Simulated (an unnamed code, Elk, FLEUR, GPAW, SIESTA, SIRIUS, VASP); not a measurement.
## NaI: 7 runs at one level of theory

```
CELL_PARAMETERS angstrom
0.00000 3.23640 3.23640
3.23640 0.00000 3.23640
3.23640 3.23640 0.00000
ATOMIC_POSITIONS crystal
I 0.50000 0.50000 0.50000
Na 0.00000 0.00000 0.00000
```

Alike in all runs: task equation of state; functional PBEsol; k mesh 7 × 7 × 7; occupations fermi-dirac, width 0.05 eV; no spin polarisation; no spin-orbit coupling.

| program and potentials | plane-wave cutoff (eV) | notes | equilibrium volume (Å³/atom) | bulk modulus (GPa) |
| --- | --- | --- | --- | --- |
| unnamed code, all-electron LAPW, scalar-relativistic | - | - | 32.83 | 17.0 |
| VASP, PBE PAW files I, Na_pv, 520 eV | 520 | potentials made for PBE | 32.90 | 17.0 |
| Elk, all-electron APW+lo, large basis | - | - | 32.83 | 17.0 |
| SIRIUS, PseudoDojo 0.4.1 PBEsol standard (scalar relativistic) | 1202 | - | 32.81 | 17.4 |
| SIESTA, files PseudoDojo sr-pbesol-0.4.1-standard, DZP (energy shift 0.003 Ry; two zetas on semicore shells) | - | atomic basis | 33.14 | 18.2 |
| FLEUR, all-electron, FLAPW | - | - | 32.84 | 17.0 |
| GPAW, PAW data sets generated for this functional | 800 | - | 32.86 | 17.1 |

The equilibrium volume spans 32.81 (SIRIUS, PseudoDojo 0.4.1 PBEsol standard (scalar relativistic)) to 33.14 Å³/atom (SIESTA, files PseudoDojo sr-pbesol-0.4.1-standard, DZP (energy shift 0.003 Ry; two zetas on semicore shells)), with all-electron results at 32.83 to 32.84. The bulk modulus spans 17.0 (FLEUR, all-electron, FLAPW) to 18.2 GPa (SIESTA, files PseudoDojo sr-pbesol-0.4.1-standard, DZP (energy shift 0.003 Ry; two zetas on semicore shells)), with all-electron results at 17.0. Rows in atomic bases carry the error of their basis and grid, which can be large.

Differences between rows come from potentials, basis sets and numerical settings, since the functional is the same but for its coding. Runs on potential files found faulty are left out.

Wall-clock times with 2 atoms in the input: PBEsol equation of state in the unnamed code, 28 s on one thread. The hosts were shared with other jobs. The unnamed code was a development build.
